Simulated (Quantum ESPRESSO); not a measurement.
# AgAu (P-6m2) in Quantum ESPRESSO: settings compared

The runs below take AgAu through phonons, with PBEsol, PBE.

All numbers are computed with Quantum ESPRESSO 7.5; they aren't measurements. Logs are shortened: lines on timing, memory, paths and dates and some standing lists are left out, and cuts for length are marked.

### 1 Starting point

It takes space group P-6m2 (No. 187, hexagonal). Conventional cell: a = 2.935 Å, b = 2.935 Å, c = 4.697 Å, α = 90.00°, β = 90.00°, γ = 120.00°. Au (site symmetry -6m2) has 6 Ag at 2.90 Å and 6 Au at 2.94 Å as nearest neighbours. Ag (site symmetry -6m2) is surrounded by 6 Au at 2.90 Å and 6 Ag at 2.94 Å.

The cell comes from a database or a generator and needn't be the stable form of this composition.

### 2 Phonons, PBEsol

Contents of pw.in:

```
&CONTROL
  calculation = 'scf'
  prefix = 'pwscf'
  outdir = './tmp'
  pseudo_dir = './pseudo'
  tprnfor = .true.
  tstress = .true.
  disk_io = 'low'
/
&SYSTEM
  ibrav = 0
  celldm(1) = 8
  nat = 2
  ntyp = 2
  ecutwfc = 82
  nbnd = 27
  occupations = 'smearing'
  smearing = 'mp'
  degauss = 0.01999163
/
&ELECTRONS
  conv_thr = 4d-10
  electron_maxstep = 120
  mixing_beta = 0.5
/
ATOMIC_SPECIES
Au   196.9666 Au.upf
Ag   107.8682 Ag.upf
CELL_PARAMETERS alat
  0.6933326244084   0.0000000000000   0.0000000000000
 -0.3466663122160   0.6004436660175   0.0000000000000
  0.0000000000000   0.0000000000000   1.1094830222340
ATOMIC_POSITIONS crystal
Au     0.6666666667    0.3333333333    0.0000000000
Ag     0.0000000000    0.0000000000    0.5000000000
K_POINTS automatic
10 10 6 0 0 0
```

Contents of relax.in:

```
&CONTROL
  calculation = 'vc-relax'
  prefix = 'pwscf'
  outdir = './tmp'
  pseudo_dir = './pseudo'
  tprnfor = .true.
  tstress = .true.
  disk_io = 'low'
  nstep = 40
  forc_conv_thr = 0.0001
  etot_conv_thr = 1d-06
/
&SYSTEM
  ibrav = 0
  celldm(1) = 8
  nat = 2
  ntyp = 2
  ecutwfc = 82
  nbnd = 27
  occupations = 'smearing'
  smearing = 'mp'
  degauss = 0.01999163
/
&ELECTRONS
  conv_thr = 4d-10
  electron_maxstep = 120
  mixing_beta = 0.5
/
&IONS
  ion_dynamics = 'bfgs'
/
&CELL
  cell_dynamics = 'bfgs'
  press = 0
  press_conv_thr = 0.2
/
ATOMIC_SPECIES
Au   196.9666 Au.upf
Ag   107.8682 Ag.upf
CELL_PARAMETERS alat
  0.6933326244126   0.0000000000068   0.0000000000000
 -0.3466663122122   0.6004436660104   0.0000000000000
  0.0000000000000   0.0000000000000   1.1094830222340
ATOMIC_POSITIONS crystal
Au     0.6666666667    0.3333333333    0.0000000000
Ag     0.0000000000    0.0000000000    0.5000000000
K_POINTS automatic
10 10 6 0 0 0
```

Contents of scf2.in:

```
&CONTROL
  calculation = 'scf'
  prefix = 'pwscf'
  outdir = './tmp'
  pseudo_dir = './pseudo'
  tprnfor = .true.
  tstress = .true.
  disk_io = 'low'
/
&SYSTEM
  ibrav = 0
  celldm(1) = 8
  nat = 2
  ntyp = 2
  ecutwfc = 82
  nbnd = 27
  occupations = 'smearing'
  smearing = 'mp'
  degauss = 0.01999163
/
&ELECTRONS
  conv_thr = 1d-13
  electron_maxstep = 120
  mixing_beta = 0.5
  startingpot = 'file'
  startingwfc = 'file'
/
ATOMIC_SPECIES
Au   196.9666 Au.upf
Ag   107.8682 Ag.upf
CELL_PARAMETERS alat
  0.6794507017865   0.0000000000068   0.0000000000000
 -0.3397253508991   0.5884215683628   0.0000000000000
  0.0000000000000   0.0000000000000   1.1097277438222
ATOMIC_POSITIONS crystal
Au     0.6666666667    0.3333333333    0.0000000000
Ag     0.0000000000    0.0000000000    0.5000000000
K_POINTS automatic
10 10 6 0 0 0
```

Contents of ph.in:

```
phonons of AgAu
&INPUTPH
  prefix = 'pwscf'
  outdir = './tmp'
  tr2_ph = 1d-18
  fildyn = 'dyn'
  niter_ph = 90
  alpha_mix(1) = 0.4
/
0.0000000000 0.0000000000 0.0000000000
```

Contents of dynmat.in:

```
&INPUT
  fildyn = 'dyn'
  asr = 'crystal'
  filout = 'dynmat.disp'
  fileig = 'dynmat.eig'
/
```

Potentials or basis: PseudoDojo 0.4.1 SR PBEsol standard.

Command:

```console
$ OMP_NUM_THREADS=1 pw.x -in pw.in > pw.out
$ OMP_NUM_THREADS=1 pw.x -in relax.in > relax.out
$ OMP_NUM_THREADS=1 pw.x -in scf2.in > scf2.out
$ OMP_NUM_THREADS=1 ph.x -in ph.in > ph.out
$ OMP_NUM_THREADS=1 dynmat.x -in dynmat.in > dynmat.out
```

pw.out:

```text
This program is part of the open-source Quantum ESPRESSO suite
     for quantum simulation of materials; please cite
[... 9 lines left out ...]
     --------------------
     sticks:   dense  smooth     PW     G-vecs:    dense   smooth      PW
     Sum         685     685    199                23655    23655    3825

     Using Slab Decomposition

     bravais-lattice index     =            0
     lattice parameter (alat)  =       8.0000  a.u.
     unit-cell volume          =     236.4855 (a.u.)^3
     number of atoms/cell      =            2
     number of atomic types    =            2
     number of electrons       =        38.00
     number of Kohn-Sham states=           27
     kinetic-energy cutoff     =      82.0000  Ry
     charge density cutoff     =     328.0000  Ry
     scf convergence threshold =      4.0E-10
     mixing beta               =       0.5000
     number of iterations used =            8  plain     mixing
     Exchange-correlation= PBESOL
                           (   1   4  10   8   0   0   0)

     celldm(1)=   8.000000  celldm(2)=   0.000000  celldm(3)=   0.000000
     celldm(4)=   0.000000  celldm(5)=   0.000000  celldm(6)=   0.000000

     crystal axes: (cart. coord. in units of alat)
               a(1) = (   0.693333   0.000000   0.000000 )
               a(2) = (  -0.346666   0.600444   0.000000 )
               a(3) = (   0.000000   0.000000   1.109483 )

     reciprocal axes: (cart. coord. in units 2 pi/alat)
               b(1) = (  1.442309  0.832718 -0.000000 )
               b(2) = (  0.000000  1.665435  0.000000 )
               b(3) = (  0.000000 -0.000000  0.901321 )

     PseudoPot. # 1 for Au read from file:
     Au.upf
     Pseudo is Norm-conserving + core correction, Zval = 19.0
     Generated using ONCVPSP code by D. R. Hamann
     Using radial grid of 1340 points,  7 beta functions with:
                l(1) =   0
                l(2) =   0
                l(3) =   1
                l(4) =   1
                l(5) =   2
                l(6) =   2
                l(7) =   3

     PseudoPot. # 2 for Ag read from file:
     Ag.upf
     Pseudo is Norm-conserving + core correction, Zval = 19.0
     Generated using ONCVPSP code by D. R. Hamann
     Using radial grid of 1538 points,  6 beta functions with:
                l(1) =   0
                l(2) =   0
                l(3) =   1
                l(4) =   1
                l(5) =   2
                l(6) =   2

     atomic species   valence    mass     pseudopotential
     Au               19.00   196.96660     Au( 1.00)
     Ag               19.00   107.86820     Ag( 1.00)

     12 Sym. Ops. (no inversion) found

   Cartesian axes

     site n.     atom                  positions (alat units)
         1        Au     tau(   1) = (   0.3466663   0.2001479   0.0000000  )
         2        Ag     tau(   2) = (   0.0000000   0.0000000   0.5547415  )

     number of k points=    56  Methfessel-Paxton smearing, width (Ry)=  0.0200
                       cart. coord. in units 2pi/alat
        k(    1) = (   0.0000000   0.0000000   0.0000000), wk =   0.0033333
        k(    2) = (   0.0000000   0.0000000   0.1502201), wk =   0.0066667
        k(    3) = (   0.0000000   0.0000000   0.3004402), wk =   0.0066667
        k(    4) = (   0.0000000   0.0000000  -0.4506603), wk =   0.0033333
        k(    5) = (   0.0000000   0.1665435   0.0000000), wk =   0.0200000
        k(    6) = (   0.0000000   0.1665435   0.1502201), wk =   0.0400000
[... 48 lines left out ...]
        k(   55) = (   0.4326928   0.7494458   0.3004402), wk =   0.0400000
        k(   56) = (   0.4326928   0.7494458  -0.4506603), wk =   0.0200000

     Dense  grid:    23655 G-vectors     FFT dimensions: (  32,  32,  54)

     Initial potential from superposition of free atoms

     starting charge      37.9995, renormalised to      38.0000
     Starting wfcs are   20 randomized atomic wfcs +    7 random wfcs

     Self-consistent Calculation

     iteration #  1     ecut=    82.00 Ry     beta= 0.50
     Davidson diagonalization with overlap
     ethr =  1.00E-02,  avg # of iterations =  3.9

     Threshold (ethr) on eigenvalues was too large:
     Diagonalizing with lowered threshold

     Davidson diagonalization with overlap
     ethr =  3.83E-04,  avg # of iterations =  1.3

     total energy              =    -604.60049591 Ry
     estimated scf accuracy    <       0.14595029 Ry

     iteration #  2     ecut=    82.00 Ry     beta= 0.50
     Davidson diagonalization with overlap
     ethr =  3.84E-04,  avg # of iterations =  2.1

     total energy              =    -604.63848432 Ry
     estimated scf accuracy    <       0.02000137 Ry

     iteration #  3     ecut=    82.00 Ry     beta= 0.50
     Davidson diagonalization with overlap
     ethr =  5.26E-05,  avg # of iterations =  2.6

     total energy              =    -604.64205028 Ry
     estimated scf accuracy    <       0.00195070 Ry

     iteration #  4     ecut=    82.00 Ry     beta= 0.50
     Davidson diagonalization with overlap
     ethr =  5.13E-06,  avg # of iterations =  2.6

     total energy              =    -604.64237975 Ry
     estimated scf accuracy    <       0.00063823 Ry

     iteration #  5     ecut=    82.00 Ry     beta= 0.50
     Davidson diagonalization with overlap
     ethr =  1.68E-06,  avg # of iterations =  1.3
[... 8 lines left out ...]
     total energy              =    -604.64247649 Ry
     estimated scf accuracy    <       0.00000080 Ry

     iteration #  7     ecut=    82.00 Ry     beta= 0.50
     Davidson diagonalization with overlap
     ethr =  2.10E-09,  avg # of iterations =  2.0

     total energy              =    -604.64247661 Ry
     estimated scf accuracy    <       0.00000009 Ry

     iteration #  8     ecut=    82.00 Ry     beta= 0.50
     Davidson diagonalization with overlap
     ethr =  2.42E-10,  avg # of iterations =  2.0

     total energy              =    -604.64247663 Ry
     estimated scf accuracy    <          2.2E-09 Ry

     iteration #  9     ecut=    82.00 Ry     beta= 0.50
     Davidson diagonalization with overlap
     ethr =  5.69E-12,  avg # of iterations =  2.0

     End of self-consistent calculation

          k = 0.0000 0.0000 0.0000 (  2923 PWs)   bands (ev):

   -87.3660 -73.5860 -38.6878 -38.5914 -38.5914 -37.0828 -37.0363 -37.0363
     9.3826  11.6940  13.6614  13.6614  13.6848  14.0437  14.0437  14.2521
    14.2521  15.6883  15.6883  17.6778  21.6660  32.8799  35.3011  35.5158
    35.6682  35.6682  38.5535

          k = 0.0000 0.0000 0.1502 (  2923 PWs)   bands (ev):

   -87.3660 -73.5860 -38.6866 -38.5914 -38.5914 -37.0842 -37.0363 -37.0363
     9.5882  11.7452  13.5950  13.5950  13.6251  13.9327  13.9327  14.4605
    14.4605  15.6711  15.6711  16.4469  23.3030  32.6595  34.5811  35.6456
    35.6456  35.6492  38.0010

          k = 0.0000 0.0000 0.3004 (  2918 PWs)   bands (ev):

   -87.3660 -73.5860 -38.6843 -38.5913 -38.5913 -37.0870 -37.0364 -37.0364
    10.1119  11.8515  13.5204  13.5348  13.5348  13.7583  13.7583  14.7141
    14.8016  14.8016  15.5913  15.5913  26.2930  32.0900  33.3382  34.4945
    35.7689  35.7689  37.1269

          k = 0.0000 0.0000-0.4507 (  2942 PWs)   bands (ev):

   -87.3660 -73.5861 -38.6831 -38.5913 -38.5913 -37.0884 -37.0364 -37.0364
    10.4836  11.8961  13.5505  13.5505  13.6466  13.6466  13.6773  13.6979
    15.0003  15.0003  15.5018  15.5018  29.2345  29.9403  32.8664  33.8339
    36.1412  36.1412  36.4325

          k = 0.0000 0.1665 0.0000 (  2926 PWs)   bands (ev):
[... 90 lines left out ...]
          k = 0.0000 0.6662 0.1502 (  2972 PWs)   bands (ev):

   -87.3606 -73.5778 -38.7149 -38.6698 -38.6230 -37.1301 -37.0760 -37.0602
    11.6661  12.0792  12.7248  13.2564  13.6684  14.1453  15.0121  15.1180
    15.6926  16.0714  16.3673  21.0813  22.5400  25.7338  28.1737  29.0625
    31.5433  33.8606  35.2635

          k = 0.0000 0.6662 0.3004 (  2968 PWs)   bands (ev):

   -87.3606 -73.5778 -38.7154 -38.6700 -38.6229 -37.1294 -37.0758 -37.0604
    11.6201  12.1472  12.6800  12.9561  13.9768  14.4986  14.9784  15.3886
    15.6690  16.0829  16.3866  19.2122  22.9854  25.3234  29.6705  30.1830
    32.6233  33.6631  34.2078

          k = 0.0000 0.6662-0.4507 (  2960 PWs)   bands (ev):

   -87.3606 -73.5778 -38.7157 -38.6701 -38.6228 -37.1290 -37.0757 -37.0604
    11.6976  12.0111  12.7307  12.8029  14.2900  14.6833  15.0363  15.3116
    15.3711  16.0820  17.1786  17.9097  23.5594  24.5181  31.5213  31.7048
    31.9232  32.1302  34.2682

          k = 0.0000-0.8327 0.0000 (  2982 PWs)   bands (ev):

   -87.3600 -73.5769 -38.7275 -38.6677 -38.6264 -37.1403 -37.0754 -37.0626
    11.7337  12.1065  12.2496  13.4967  13.9869  14.1757  14.5140  15.3078
    15.9021  16.3122  18.2059  19.4726  24.5113  25.3263  26.6410  28.1216
    29.3245  33.3208  35.3416

          k = 0.0000-0.8327 0.1502 (  2974 PWs)   bands (ev):

   -87.3600 -73.5769 -38.7278 -38.6680 -38.6264 -37.1399 -37.0751 -37.0627
    11.6474  11.9734  12.6572  13.2671  13.6163  14.2598  15.2707  15.2976
    15.7120  16.3167  18.1418  19.4287  23.3798  24.3916  28.5196  28.5461
    30.0284  33.5172  34.7038

          k = 0.0000-0.8327 0.3004 (  2972 PWs)   bands (ev):

   -87.3600 -73.5769 -38.7284 -38.6685 -38.6262 -37.1391 -37.0746 -37.0629
    11.5678  12.0412  12.6544  12.8735  13.9495  14.6738  15.1243  15.4034
    15.8693  16.3195  18.1659  19.2314  21.9836  23.4354  29.6929  30.9589
    31.3276  33.1886  33.9785

          k = 0.0000-0.8327-0.4507 (  2948 PWs)   bands (ev):

   -87.3600 -73.5769 -38.7287 -38.6687 -38.6262 -37.1387 -37.0744 -37.0630
    11.6362  11.9176  12.6606  12.7314  14.2886  14.7515  15.2748  15.3671
    15.6690  16.3198  18.6068  18.8099  21.4506  23.0339  30.9963  31.7318
    31.9952  32.2212  34.3949

          k = 0.1442 0.2498 0.0000 (  2938 PWs)   bands (ev):

   -87.3644 -73.5836 -38.6824 -38.6272 -38.6018 -37.0808 -37.0636 -37.0441
    10.2144  12.1570  13.2106  13.7657  13.8311  13.9407  14.0831  14.1605
    14.5968  14.6559  15.7615  19.8724  21.7902  30.7052  31.0112  35.0903
    35.3108  35.7984  36.5950

          k = 0.1442 0.2498 0.1502 (  2952 PWs)   bands (ev):

   -87.3644 -73.5836 -38.6816 -38.6273 -38.6017 -37.0818 -37.0635 -37.0441
    10.4021  12.2338  13.2346  13.5313  13.7076  13.9037  14.1342  14.2681
    14.6123  14.7294  15.7181  18.3603  23.7696  30.9056  31.1779  34.2713
    34.5379  36.0187  36.7214

          k = 0.1442 0.2498 0.3004 (  2959 PWs)   bands (ev):

   -87.3644 -73.5836 -38.6800 -38.6274 -38.6016 -37.0837 -37.0634 -37.0442
    10.8885  12.4112  13.1603  13.3069  13.4360  13.8665  14.0495  14.1340
    14.9202  14.9883  15.5756  16.7875  26.7731  31.4056  31.6801  33.1769
    33.3847  33.8871  35.9833

          k = 0.1442 0.2498-0.4507 (  2962 PWs)   bands (ev):

   -87.3644 -73.5836 -38.6792 -38.6275 -38.6016 -37.0846 -37.0633 -37.0443
    11.2585  12.4495  13.0658  13.0731  13.5920  13.7046  13.9473  14.0211
    15.1158  15.4009  15.4267  16.0071  29.8801  30.1017  32.1573  32.4529
    32.6699  32.6706  36.1536
[... 176 lines left out ...]
          k = 0.4327 0.7494 0.1502 (  2978 PWs)   bands (ev):

   -87.3593 -73.5759 -38.6990 -38.6737 -38.6660 -37.1180 -37.0987 -37.0741
    12.3557  12.6275  12.8111  13.1673  13.6338  13.7668  14.4236  15.3139
    15.3829  15.6938  19.5072  21.5023  22.6421  24.5710  26.9312  27.6138
    29.8497  31.6345  32.1589

          k = 0.4327 0.7494 0.3004 (  2980 PWs)   bands (ev):

   -87.3593 -73.5759 -38.6994 -38.6739 -38.6668 -37.1175 -37.0985 -37.0733
    12.4544  12.5491  12.9519  13.1460  13.6090  13.8687  14.3912  14.8242
    15.4235  15.8044  20.0628  22.0975  22.6235  23.6689  25.3716  26.1850
    32.1144  33.7407  34.3123

          k = 0.4327 0.7494-0.4507 (  2966 PWs)   bands (ev):

   -87.3593 -73.5759 -38.6996 -38.6739 -38.6671 -37.1173 -37.0983 -37.0729
    12.4423  12.5379  13.1180  13.1613  13.6869  13.7644  14.4133  14.4973
    15.4912  15.8468  20.9378  21.1790  22.8418  24.4157  24.8326  24.8405
    33.8404  34.2538  36.3604

     the Fermi energy is    18.0683 ev

!    total energy              =    -604.64247663 Ry
     estimated scf accuracy    <          2.4E-10 Ry
     smearing contrib. (-TS)   =      -0.00020871 Ry
     internal energy E=F+TS    =    -604.64226792 Ry

     The total energy is F=E-TS. E is the sum of the following terms:
     one-electron contribution =    -208.70651488 Ry
     hartree contribution      =     125.11708752 Ry
     xc contribution           =     -96.23152046 Ry
     ewald contribution        =    -424.82132010 Ry

     convergence has been achieved in   9 iterations

     Forces acting on atoms (cartesian axes, Ry/au):

     atom    1 type  1   force =     0.00000000    0.00000000    0.00000000
     atom    2 type  2   force =     0.00000000    0.00000000    0.00000000

     Total force =     0.000000     Total SCF correction =     0.000000

     Computing stress (Cartesian axis) and pressure

          total   stress  (Ry/bohr**3)                   (kbar)     P=      -50.76
  -0.00038560  -0.00000000   0.00000000          -56.72       -0.00        0.00
  -0.00000000  -0.00038560  -0.00000000           -0.00      -56.72       -0.00
   0.00000000   0.00000000  -0.00026396            0.00        0.00      -38.83

=------------------------------------------------------------------------------=
   JOB DONE.
=------------------------------------------------------------------------------=
```

Wall time 19 min (1 thread of Arm Neoverse V2, shared host); peak memory 0.13 GiB.

What came out:

* Free energy: -8226.6051 eV
* Relaxed volume: 16.83 Å³/atom
* Relaxed cell: a = 2.876 Å, b = 2.876 Å, c = 4.698 Å, α = 90.00°, β = 90.00°, γ = 120.00°
* Space group after relaxing (to 0.05 Å): P-6m2 (No. 187)
* Pressure after relaxing: -0.1 GPa
* Band gap on the k mesh: none (metal or under the smearing width)
* Highest phonon frequency at Γ: 169 cm⁻¹

Step by step:
```csv
step,energy change (eV),largest force (eV/Å),pressure (GPa),volume (Å³)
1,0.0000,0.0000,-5.08,35.04
2,-0.0206,0.0000,-1.89,34.14
3,-0.0244,0.0000,0.34,33.60
4,-0.0249,0.0000,0.24,33.62
5,-0.0254,0.0000,0.15,33.63
6,-0.0257,0.0000,0.01,33.66
7,-0.0257,0.0000,0.00,33.66
```

Final structure:
```
CELL_PARAMETERS angstrom
2.87640 0.00000 0.00000
-1.43820 2.49103 0.00000
0.00000 0.00000 4.69794
ATOMIC_POSITIONS crystal
Au 0.66667 0.33333 0.00000
Ag 0.00000 0.00000 0.50000
```

Levels at points of the mesh, in eV from the Fermi level:
```tsv
k point	band 16	band 17	band 18	band 19	band 20	band 21	band 22	band 23
(0.00, 0.00, 0.00)	-3.90	-3.90	-2.46	-2.46	-0.73	3.50	14.92	16.94
(0.00, 0.00, -0.50)	-4.63	-3.20	-3.20	-2.66	-2.66	10.95	11.70	14.90
(0.00, -0.50, 0.00)	-2.79	-2.27	-1.75	0.14	1.58	6.41	7.27	8.73
(0.00, -0.50, -0.50)	-2.74	-2.51	-1.74	0.44	0.66	3.64	5.17	13.29
```

Phonon frequencies in cm⁻¹ (negative: imaginary):
| q point | frequencies |
| --- | --- |
| (0.000, 0.000, 0.000) | -16 -16 -15 59 59 169 |

Optical modes at Γ, degenerate ones joined:
| cm⁻¹ | components | symmetry | active in |
| --- | --- | --- | --- |
| 60 | 2 | E' | IR and Raman |
| 169 | 1 | A''2 | IR |

Caveat: the mesh is thin for the phonons of a metal.

(Part 1 of 2 ends here.)
